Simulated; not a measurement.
## W$_{2}$N$_{3}$ (Cm), a vibration from a frozen displacement

All numbers below come from an electronic-structure code, DFT PBE, scalar-relativistic, plane waves, PAW. Cutoff 420 eV, Γ-centred 10×10×8 k-points, Gaussian smearing of 0.15 eV. Spin–orbit coupling is left out, which matters for the heavy elements here. No spin polarisation. Energies are free energies at this smearing, counted from the undisturbed cell; pressure is positive in compression.

The undisturbed cell (relaxed at this level; it needn't be the usual structure):

```yaml
crystal:
  lattice:
    - [2.51058, -4.32084, 0.00045]
    - [2.51058, 4.32084, 0.00045]
    - [-1.68977, 0.00000, 5.09257]
  atoms:
    - { symbol: W, position: [0.00608, 0.66919, 0.00859] }
    - { symbol: W, position: [0.32285, 0.32285, 0.98406] }
    - { symbol: W, position: [0.66919, 0.00608, 0.00859] }
    - { symbol: W, position: [0.50854, 0.50854, 0.52287] }
    - { symbol: N, position: [0.90711, 0.90711, 0.75020] }
    - { symbol: N, position: [0.25417, 0.58840, 0.74774] }
    - { symbol: N, position: [0.58840, 0.25417, 0.74774] }
    - { symbol: N, position: [0.41933, 0.73518, 0.25000] }
    - { symbol: N, position: [0.09649, 0.09649, 0.25221] }
    - { symbol: N, position: [0.73518, 0.41933, 0.25000] }
```

Atom 4 (W) is moved by x along the Cartesian unit vector (-0.008, 0.000, -1.000); the cell and all other atoms stay fixed. The cell's volume is 110.49 Å³; the moved atoms weigh 183.840 u together and the others 635.562 u.

| x (Å) | ΔE (meV/cell) | total force on the moved atoms along the move (eV/Å) | pressure (GPa) |
| --- | --- | --- | --- |
| -0.2000 | 563.34 | 5.7440 | 4.3776 |
| -0.1000 | 139.17 | 2.7889 | 1.4041 |
| 0.0000 | 0.00 | 0.0034 | 0.0067 |
| 0.0500 | 34.63 | -1.3917 | -0.0912 |
| 0.1500 | 316.87 | -4.2834 | 0.9398 |

Task: What frequency belongs to this motion?

Result: The force constant is k = −dF/dx = 27.886 eV/Å², from the parabola through x = -0.1000, 0 and 0.0500. In every cell the moved atoms swing against the rest, so the mass is μ = m₁m₂/(m₁ + m₂) = 142.594 u, and ν̃ = 521.5 cm⁻¹ × √(|k|/μ) = 231 cm⁻¹. The pattern needn't be a normal mode: ν̃² is then a weighted mean of the squared nonzero frequencies at the zone centre of this cell, so it lies between the lowest and the highest of them.

Task: How far does the harmonic law reach?

Result: At x = -0.200 Å, kx²/2 = 557.72 meV against the computed 563.34 meV (+1.0 %): the well is still close to harmonic there.

In a metal these slopes depend on the k mesh and the smearing.

Cost: 5 runs of about 14 core-minutes in all, on Arm Neoverse V1 (shared hosts).